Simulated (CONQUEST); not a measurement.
## Cu under changes of volume

One of the cells (11.810 Å³/atom); the others are scaled copies at fixed shape and fractional positions:

```
CELL_PARAMETERS angstrom
2.55619 0.00000 0.00000
0.00000 2.55619 0.00000
0.00000 0.00000 3.61500
ATOMIC_POSITIONS crystal
Cu 0.00000 0.00000 0.00000
Cu 0.50000 0.50000 0.50000
```

* Program: CONQUEST 1.3
* Functional: PBE
* Potentials or basis: PseudoDojo NC PBE, SZ, grid of 32 × 32 × 40 points
* k mesh: 10 × 10 × 7
* Occupations: fermi-dirac, width 0.05 eV
* Spin: no spin polarisation

```tsv
volume (Å³/atom)	energy over the lowest point (meV/atom)	pressure (GPa)
11.102	265.46	44.6
11.338	204.31	38.8
11.574	150.30	34.3
11.810	?	?
12.047	64.04	25.0
12.283	29.53	21.7
12.519	0.00	18.2
```

Problem. What does the run at 11.810 Å³/atom give?

Solution. Energy over the lowest point 103.69 meV/atom; pressure 29.1 GPa.

Worked out: A Birch-Murnaghan fit of order 3 (a polynomial in V^(-2/3)) to the other rows has no minimum within the range. It gives 104.19 meV/atom at 11.810 Å³/atom, against the run's 103.69, and -dE/dV = 29.3 GPa, against 29.1.

Energies are extrapolated to zero smearing.

Caveats: the atomic basis is small; the basis of atomic orbitals isn't converged, which shifts pressures, moduli and gaps; the run breaks the cell's symmetry a little (some runs).

Time and hardware: 7 timed runs behind this (PBE equation of state) took 19 to 24 s of wall time each (median 22 s), on one thread of Intel Xeon 6975P-C (Granite Rapids). Launch command: `Conquest`. The hosts were shared with other jobs.
